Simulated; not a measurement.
# Two inputs for KBiF6

Cell: a computed structure from the Materials Project (it need not be an observed phase), atoms as given.

```cif
data_KBiF6
_symmetry_space_group_name_H-M 'P-4c2'
_symmetry_Int_Tables_number 116
_cell_length_a 5.4513
_cell_length_b 5.4513
_cell_length_c 10.1264
_cell_angle_alpha 90.000
_cell_angle_beta 90.000
_cell_angle_gamma 90.000
loop_
_atom_site_label
_atom_site_type_symbol
_atom_site_symmetry_multiplicity
_atom_site_Wyckoff_symbol
_atom_site_fract_x
_atom_site_fract_y
_atom_site_fract_z
K K 2 d 0.5000 0.5000 0.5000
Bi Bi 2 a 0.0000 0.0000 0.2500
F5 F 4 f 0.7333 0.2667 0.2500
F9 F 8 j 0.1785 0.2016 0.3914
```

One atom of each set is listed.

Reference run. Level of theory: DFT, PBE, plane waves and PAW, scalar-relativistic, 420 eV cutoff, Γ-centred 4×4×2 k-points, Fermi–Dirac smearing 0.02 eV.

Problem. The input is changed as follows: `kpoints.mp_grid.grid`: [4, 4, 2] → [3, 3, 1]; `scf.n_extra_bands`: not typed → 4. What happens to V_zz (10²¹ V/m²) and η?

Solution. 

| site | V_zz reference | η reference | V_zz changed | η changed |
| --- | --- | --- | --- | --- |
| K | 0.28 | 0.00 | 0.27 | 0.00 |
| Bi | 2.61 | 0.66 | 2.58 | 0.66 |
| F5 | 18.98 | 0.09 | 19.01 | 0.09 |
| F9 | 19.22 | 0.02 | 19.22 | 0.02 |

The largest change of V_zz is on Bi, from 2.61 to 2.58. In per cent, |V_zz| changes by -1 on Bi, 0 on F (all sites that start above 0.5). SCF iterations: 7 and 7. In the changed run the k-mesh is coarser than the standard one, yet the gradients stay close to the reference.

On the reference run: The largest force is 0.4 eV/Å, so the atoms aren't at the calculated equilibrium and relaxing them would move these values. Spin–orbit coupling is left out, which by the program's warning shifts gradients at and beside heavy atoms such as Bi by some per cent, and by up to a factor of two.

Cost: of two timed runs behind this (inputs of 16 atoms), the shorter took 8.7 s of wall time and the longer 26 s, on one thread of Arm Neoverse V2. Launch command: `dft run input.yaml --threads 1 --pin off --max-ram 2560MiB --backend cpu --events-out ev --progress --plain --runs-dir out`. The hosts were shared with other jobs. The program was a development build.
